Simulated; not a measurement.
Crystal: MnCuO2 (Crednerite).

```
Cu Mn O
1.0
     2.76500   -1.44200    0.00000
     2.76500    1.44200    0.00000
    -1.48671    0.00000    5.70755
Cu Mn O
1 1 2
Cartesian
  2.0216 0.0000 2.8538
  0.0000 0.0000 0.0000
  1.9554 0.0000 4.8914
  2.0879 0.0000 0.8162
```

Base run:

```yaml
Program: an electronic-structure code
Functional: r2SCAN
Potentials_or_basis: all-electron LAPW, scalar-relativistic
Cutoff: 474 eV (chosen from the basis error)
Basis_error_allowed: 0.002 eV/atom
k_mesh: 10 × 10 × 5
Occupations: fermi-dirac, width 0.05 eV
Spin: collinear spin, ferromagnetic start
Starting_moments: "[0.6, 4.0, 0.0, 0.0] μB"
```

Its results: pressure 18.7 GPa; net moment 3.98 μB per cell; site moments Cu +0.03; Mn +3.38; O +0.09 μB; largest force 6.889 eV/Å.

Problem. The run is repeated on the same cell with these changes: functional from r2SCAN to PBEsol. What comes out?

Solution. Pressure 14.0 GPa; net moment 3.78 μB per cell; site moments Cu +0.03; Mn +3.15; O +0.08 μB; largest force 5.977 eV/Å.

Caveats: the cell's inner coordinates are idealised or old, which leaves forces on the atoms; only a ferromagnetic start was run, and an antiferromagnetic order may lie lower in energy.

Wall time of the runs with 4 atoms in the input: PBEsol band structure, 91 s; r2SCAN band structure, 1.8 min. They ran on 4 threads of Arm Neoverse V2. Each time covers all that its run computed. The hosts were shared, so the times are rough. The program was a development build.
